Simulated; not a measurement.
Crystal: CrCl3.

```xyz
8
Lattice="2.9981 1.7309 5.9617 -2.9981 1.7309 5.9617 0.0000 -3.4619 5.9617" Properties=species:S:1:pos:R:3 pbc="T T T"
Cr    0.0000    0.0000    5.9642
Cr    0.0000    0.0000   11.9210
Cl    1.9326    0.1176   10.5879
Cl    1.0681   -1.6149    7.2973
Cl   -1.9326   -0.1176    7.2973
Cl   -0.8645   -1.7325   10.5879
Cl    0.8645    1.7325    7.2973
Cl   -1.0681    1.6149   10.5879
```

The cell is a database's computed one.

Base run:

- Program: an electronic-structure code
- Functional: PBEsol
- Potentials or basis: built-in PAW
- Cutoff: 420 eV
- Density cutoff: 1680 eV
- k mesh: 6 × 6 × 6
- Occupations: fermi-dirac, width 0.05 eV
- Spin: collinear spin, ferromagnetic start
- Starting moments: [3.0, 3.0, 0.0, 0.0, 0.0, 0.0, 0.0, 0.0] μB
- Hubbard terms: Cr d U = 8 eV

Its results: band gap on the k mesh 2.13 eV, indirect (least direct gap 2.15 eV); pressure 2.6 GPa; net moment 6.00 μB per cell; site moments Cr +3.08; Cl -0.15 μB; largest force 0.384 eV/Å.

**Question.** The run is repeated on the same cell with these changes: hubbard terms from Cr d U = 8 eV to Cr d U = 3 eV. What comes out?

**Answer.** Band gap on the k mesh 2.21 eV, indirect (least direct gap 2.27 eV); pressure -0.4 GPa; net moment 6.00 μB per cell; site moments Cr +2.80; Cl -0.06 μB; largest force 0.086 eV/Å.

Caveats: the magnetic or orbital state may not be the lowest; only a ferromagnetic start was run, and an antiferromagnetic order may lie lower in energy; the PAW data sets come from PBE, with cores solved anew for the run's functional, which leaves a small shift of forces and pressure; the density of states is complete only up to the lowest level of the last band computed.

A k mesh can miss the band edges.

Not every run made on this cell is shown here.

Cost: of two timed runs behind this (inputs of 8 atoms), the shorter needed 60 s of wall time and the longer 83 s, on 4 threads of Arm Neoverse V2. Launch command: `dft run input.yaml --threads 4 --pin off --max-ram 11264MiB --backend cpu --events-out ev --progress --plain --runs-dir out`. The hosts were shared, so the times are rough. The program was a development build.
